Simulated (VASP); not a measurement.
# Si4C4F in VASP: single point with PBE

Aim: the single point of Si4C4F with PBE.

All numbers are computed with VASP 6.6.1; they aren't measurements. Logs are shortened: lines on timing, memory, paths and dates and some standing lists are left out, and cuts for length are marked.

### Step 1. The cell of the first run

The cell holds a slab with vacuum, 9 atoms: a = 3.092 Å, b = 3.092 Å, c = 23.734 Å, α = 90.00°, β = 90.00°, γ = 120.00°.

### Step 2. Single point, PBE, collinear spin

Input file INCAR:

```
SYSTEM = Si4C4F
ALGO     = Normal         ! electronic algorithm
DIPOL    = 0.5 0.5 0.368
EDIFF    = 1E-6           ! SCF threshold, eV
ENCUT    = 520            ! plane-wave cutoff, eV
GGA      = PE             ! functional
GGA_COMPAT= .FALSE.      
IDIPOL   = 3            
ISIF     = 2              ! what is computed and relaxed
ISMEAR   = 0              ! smearing method
ISPIN    = 2              ! spin polarisation
LASPH    = .TRUE.         ! aspherical terms in the spheres
LCHARG   = .FALSE.        ! write CHGCAR
LDIPOL   = .TRUE.       
LORBIT   = 11             ! projections on sites
LREAL    = .FALSE.        ! projectors in reciprocal space
LWAVE    = .FALSE.        ! write WAVECAR
MAGMOM   = 0 0 0 0 0 0 0 0 1 ! initial moments
NBANDS   = 34             ! bands
NELM     = 200            ! most SCF steps
NELMDL   = -8           
PREC     = Accurate       ! precision mode
SIGMA    = 0.05           ! smearing width, eV
```

Input file KPOINTS:

```
k-points
0
G
  9 9 1
  0 0 0
```

Input file POSCAR:

```
Si4C4F
1.0
    3.0920147208      0.0000000000      0.0000000000
   -1.5460073604      2.6777632971      0.0000000000
    0.0000000000      0.0000000000     23.7337106667
C Si F
4 4 1
Direct
    0.3333333333      0.6666666667      0.1685366463
    0.6666666667      0.3333333333      0.2754272413
    0.3333333333      0.6666666667      0.3835926047
    0.6666666667      0.3333333333      0.4915765751
    0.6666666667      0.3333333333      0.1950728568
    0.3333333333      0.6666666667      0.3019634518
    0.6666666667      0.3333333333      0.4085741933
    0.3333333333      0.6666666667      0.5154571419
    0.8333333333      1.0000000000      0.5736941597
```

Potentials or basis: VASP PAW PBE potentials, release 64 (C, Si, F).

Run with:

```console
> cat potpaw_PBE.64/C/POTCAR potpaw_PBE.64/Si/POTCAR potpaw_PBE.64/F/POTCAR > POTCAR
> mpirun -np 1 vasp_std > vasp.out
```

OUTCAR:

```text
SYSTEM = Si4C4F
   EDIFF = 1E-6
   ENCUT = 520
   GGA = PE
   ISIF = 2
   ISMEAR = 0
   ISPIN = 2
   LASPH = .TRUE.
   LORBIT = 11
   LREAL = .FALSE.
   NELM = 200
   NELMDL = -8
   PREC = Accurate

 ion  position               nearest neighbor table
   1  0.333  0.667  0.169-   5 1.89   5 1.89   5 1.89
   2  0.667  0.333  0.275-   6 1.89   6 1.89   6 1.89   5 1.91
   3  0.333  0.667  0.384-   7 1.88   7 1.88   7 1.88   6 1.94
   4  0.667  0.333  0.492-   8 1.87   8 1.87   8 1.87   7 1.97
   5  0.667  0.333  0.195-   1 1.89   1 1.89   1 1.89   2 1.91   6 3.10   6 3.10   6 3.10
   6  0.333  0.667  0.302-   2 1.89   2 1.89   2 1.89   3 1.94   7 3.10   7 3.10   7 3.10   5 3.10
                             5 3.10   5 3.10
   7  0.667  0.333  0.409-   3 1.88   3 1.88   3 1.88   4 1.97   6 3.10   6 3.10   6 3.10   8 3.10
                             8 3.10   8 3.10
   8  0.333  0.667  0.515-   4 1.87   4 1.87   4 1.87   9 1.94   9 2.32   7 3.10   7 3.10   7 3.10

   9  0.833  0.000  0.574-   8 1.94   8 2.32

  LATTYP: Found a hexagonal cell.
 ALAT       =     3.0920147208
 C/A-ratio  =     7.6758077855

  Lattice vectors:

 A1 = (   3.0920147208,   0.0000000000,   0.0000000000)
 A2 = (  -1.5460073604,   2.6777632971,   0.0000000000)
 A3 = (   0.0000000000,   0.0000000000,  23.7337106667)

Analysis of symmetry for initial positions (statically):
=====================================================================
 Subroutine PRICEL returns:
 Original cell was already a primitive cell.

 Routine SETGRP: Setting up the symmetry group for a
 hexagonal supercell.

 Subroutine GETGRP returns: Found  1 space group operations
 (whereof  1 operations were pure point group operations)
 out of a pool of 24 trial point group operations.

The static configuration has the point symmetry C_1 .

Analysis of symmetry for dynamics (positions and initial velocities):
=====================================================================
 Subroutine PRICEL returns:
 Original cell was already a primitive cell.

 Routine SETGRP: Setting up the symmetry group for a
 hexagonal supercell.

 Subroutine GETGRP returns: Found  1 space group operations
 (whereof  1 operations were pure point group operations)
 out of a pool of 24 trial point group operations.

The dynamic configuration has the point symmetry C_1 .

Analysis of structural, dynamic, and magnetic symmetry:
=====================================================================
 Subroutine PRICEL returns:
 Original cell was already a primitive cell.

 Routine SETGRP: Setting up the symmetry group for a
 hexagonal supercell.

 Subroutine GETGRP returns: Found  1 space group operations
 (whereof  1 operations were pure point group operations)
 out of a pool of 24 trial point group operations.

The overall configuration has the point symmetry C_1 .

 Subroutine INISYM returns: Found  1 space group operations
 (whereof  1 operations are pure point group operations),
 and found     1 'primitive' translations

----------------------------------------------------------------------------------------

                                     Primitive cell

  volume of cell :     196.5076

  direct lattice vectors                    reciprocal lattice vectors
     3.092014721  0.000000000  0.000000000     0.323413725  0.186723001  0.000000000
    -1.546007360  2.677763297  0.000000000     0.000000000  0.373446003  0.000000000
     0.000000000  0.000000000 23.733710667     0.000000000  0.000000000  0.042134162

  length of vectors
     3.092014721  3.092014721 23.733710667     0.373446003  0.373446003  0.042134162

  position of ions in fractional coordinates (direct lattice)
     0.333333333  0.666666667  0.168536646
     0.666666667  0.333333333  0.275427241
     0.333333333  0.666666667  0.383592605
     0.666666667  0.333333333  0.491576575
     0.666666667  0.333333333  0.195072857
     0.333333333  0.666666667  0.301963452
     0.666666667  0.333333333  0.408574193
     0.333333333  0.666666667  0.515457142
     0.833333333  0.000000000  0.573694160

[... 77 lines left out ...]
   ISPIN  =      2    spin polarized calculation?
   LNONCOLLINEAR =      F non collinear calculations
   LSORBIT =      F    spin-orbit coupling
   LASPH  =      T    aspherical Exc in radial PAW
   ENCUT  =  520.0 eV  38.22 Ry    6.18 a.u.   5.75  5.75 44.13*2*pi/ulx,y,z
   NELM   =    200;   NELMIN=  2; NELMDL= -8     # of ELM steps
   EDIFF  = 0.1E-05   stopping-criterion for ELM
   LREAL  =      F    real-space projection
   EDIFFG = 0.1E-04   stopping-criterion for IOM
   NSW    =      0    number of steps for IOM
   IBRION =     -1    ionic relax: 0-MD 1-quasi-New 2-CG
   NFREE  =      0    steps in history (QN), initial steepest desc. (CG)
   ISIF   =      2    stress and relaxation
   ISYM   =      2    0-nonsym 1-usesym 2-fastsym
   POTIM  = 0.5000    time-step for ionic-motion
   TEBEG  =    0.0;   TEEND  =   0.0 temperature during run
   PSTRESS=    0.0 pullay stress
   NELECT =      39.0000    total number of electrons
   NUPDOWN=      -1.0000    fix difference up-down
   EMIN   =  10.00;   EMAX   =-10.00  energy-range for DOS
   EFERMI =   0.00;   METHOD = LEGACY
   ISMEAR =     0;   SIGMA  =   0.05  broadening in eV -4-tet -1-fermi 0-gaus
   EFERMI_NEDOS =   21; number of points for ismear=-14 and -15
   IALGO  =     38    algorithm
   IMIX   =      4    mixing-type and parameters
     AMIX     =   0.40;   BMIX     =  1.00
     AMIX_MAG =   1.60;   BMIX_MAG =  1.00
  volume/ion in A,a.u.               =      21.83       147.34
  Fermi-wavevector in a.u.,A,eV,Ry     =   0.954926  1.804549 12.406941  0.911884
  Thomas-Fermi vector in A             =   2.083718
   LORBIT       =     11    0 simple, 1 ext, 2 COOP (PROOUT), +10 PAW based schemes
   GGA     = PE    functional components
   LHFCALC =     F    Hartree Fock is set to
   AEXX    =    0.0000 exact exchange contribution
   IVDW    =     0    specifies the selected vdW correction
   LEPSILON=     F    determine dielectric tensor
   LRPA    =     F    only Hartree local field effects (RPA)
 spin polarized calculation
 Gauss-broadening in eV      SIGMA  =   0.05
  energy-cutoff  :      520.00
  volume of cell :      196.51
 maximum number of plane-waves:      5306
   NGX = 11   NGY = 11   NGZ = 89

 dipolmoment           0.000000      0.000000     -0.006281 electrons x Angstroem

 number of electron      39.0000004 magnetization       0.1113989

 number of electron      39.0000004 magnetization      -0.9999920

 dipolmoment           0.000000      0.000000      0.090547 electrons x Angstroem

 Free energy of the ion-electron system (eV)
  ---------------------------------------------------
  ext. energy  EPLUGINS =         0.00000000
  ---------------------------------------------------
  free energy    TOTEN  =       -62.18108698 eV

  energy without entropy =      -62.18062317  energy(sigma->0) =      -62.18085508

 E-fermi :   0.1191     XC(G=0):  -5.8470

 val. band max:        0.1099051974   @ k =   0.0000   0.0000   0.0000
 cond. band min:       0.3029200970   @ k =  -0.1111   0.1111   0.0000
 fundamental gap:      0.1930148995
 Fermi energy:         0.1191129741

 spin component 1

 k-point     1 :       0.0000    0.0000    0.0000
  band No.  band energies     occupation
      1     -22.7883      1.00000
      2     -15.5908      1.00000
      3     -14.6035      1.00000
      4     -13.3213      1.00000
      5     -12.3367      1.00000
      6      -7.8527      1.00000
[... 805 lines left out ...]
     30       8.6254      0.00000
     31       8.8569      0.00000

 [... further k-points ...]

 spin component 2

 k-point     1 :       0.0000    0.0000    0.0000
  band No.  band energies     occupation
      1     -22.7920      1.00000
      2     -15.6723      1.00000
      3     -14.7225      1.00000
      4     -13.4798      1.00000
      5     -12.6061      1.00000
      6      -8.0027      1.00000
[... 805 lines left out ...]
     30       8.4860      0.00000
     31       8.5741      0.00000

 [... further k-points ...]

 [bands above 31 left out]

------------------------ aborting loop because EDIFF is reached ----------------------------------------

 vacuum level on the upper side and lower side of the slab       (xc-potential included)         0.968        -0.967

  FORCE on cell =-STRESS in cart. coord.  units (eV):
  Direction    XX          YY          ZZ          XY          YZ          ZX
  --------------------------------------------------------------------------------------
  -------------------------------------------------------------------------------------
  Total       -0.9853177     -1.0084997     -2.0427230     -2.8497695     -1.8364850      0.2013427
  in kB       -8.0335499     -8.2225588    -16.6548482    -23.2349066    -14.9733362      1.6415989
  external PRESSURE =     -10.9703190 kB  Pullay stress =       0.0000000 kB

 VOLUME and BASIS-vectors are now :
 -----------------------------------------------------------------------------
  energy-cutoff  :      520.00
  volume of cell :      196.51
      direct lattice vectors                 reciprocal lattice vectors
     3.092014721  0.000000000  0.000000000     0.323413725  0.186723001  0.000000000
    -1.546007360  2.677763297  0.000000000     0.000000000  0.373446003  0.000000000
     0.000000000  0.000000000 23.733710667     0.000000000  0.000000000  0.042134162

 POSITION                                       TOTAL-FORCE (eV/Angst)
 -----------------------------------------------------------------------------------
     -0.00000      1.78518      4.00000        -0.000540      0.000365      2.390382
      1.54601      0.89259      6.53691         0.000651      0.000411      0.436694
     -0.00000      1.78518      9.10408        -0.020638      0.006074     -0.942067
      1.54601      0.89259     11.66694        -0.696045      0.277894     -1.877596
      1.54601      0.89259      4.62980         0.001095     -0.001420     -2.608909
     -0.00000      1.78518      7.16671        -0.014641      0.004199      0.126921
      1.54601      0.89259      9.69698        -0.084095      0.085707      1.206521
     -0.00000      1.78518     12.23371         1.203154      0.659312      1.233511
      2.57668      0.00000     13.61589        -0.388942     -1.032543      0.034543
 -----------------------------------------------------------------------------------
    total drift:                                0.000096     -0.000058     -0.000298

  FREE ENERGIE OF THE ION-ELECTRON SYSTEM (eV)
  ---------------------------------------------------
  free  energy   TOTEN  =       -62.1810869792 eV

  energy  without entropy=      -62.1806231745  energy(sigma->0) =      -62.18085508

 vacuum level on the upper side and lower side of the slab         7.780         5.800

 total charge

# of ion       s       p       d       tot
------------------------------------------
    1        0.863   1.535   0.000   2.398
    2        0.842   1.684   0.000   2.526
    3        0.838   1.695   0.000   2.533
    4        0.846   1.690   0.000   2.536
    5        0.707   0.966   0.000   1.673
    6        0.707   0.948   0.000   1.654
    7        0.708   0.951   0.000   1.660
    8        0.703   0.829   0.000   1.532
    9        1.747   4.305   0.000   6.052
--------------------------------------------------
tot          7.961  14.603   0.000  22.564

 magnetization (x)

# of ion       s       p       d       tot
------------------------------------------
    1       -0.048  -0.339   0.000  -0.386
    2       -0.009  -0.062   0.000  -0.070
    3       -0.001  -0.013   0.000  -0.015
    4       -0.000  -0.005   0.000  -0.005
    5        0.004   0.009   0.000   0.013
    6       -0.002  -0.005   0.000  -0.007
    7       -0.000  -0.001   0.000  -0.001
    8       -0.000  -0.000   0.000  -0.001
    9       -0.000  -0.002   0.000  -0.002
--------------------------------------------------
tot         -0.057  -0.417   0.000  -0.474
```

Wall time 30 min (1 thread of Intel Xeon 8259CL, shared host); peak memory 0.64 GiB.

What came out:

* Free energy: -62.1811 eV
* Largest force: 2.609 eV/Å
* Band gap on the k mesh: zero (filled and empty bands touch)
* Net moment: -1.00 μB per cell
* Site moments: C -0.39, -0.07, -0.01 (each value once); Si +0.01, -0.01, -0.00 (each value once); F -0.00 μB
* Valence electrons inside the program's atomic spheres: C 2.40, 2.53, 2.54 (each value once); Si 1.67, 1.65, 1.66, 1.53; F 6.05

Forces on the atoms (eV/Å):
```
C   -0.001  0.000  2.390
C    0.001  0.000  0.437
C   -0.021  0.006 -0.942
C   -0.696  0.278 -1.878
Si   0.001 -0.001 -2.609
Si  -0.015  0.004  0.127
Si  -0.084  0.086  1.207
Si   1.203  0.659  1.234
F   -0.389 -1.033  0.035
```
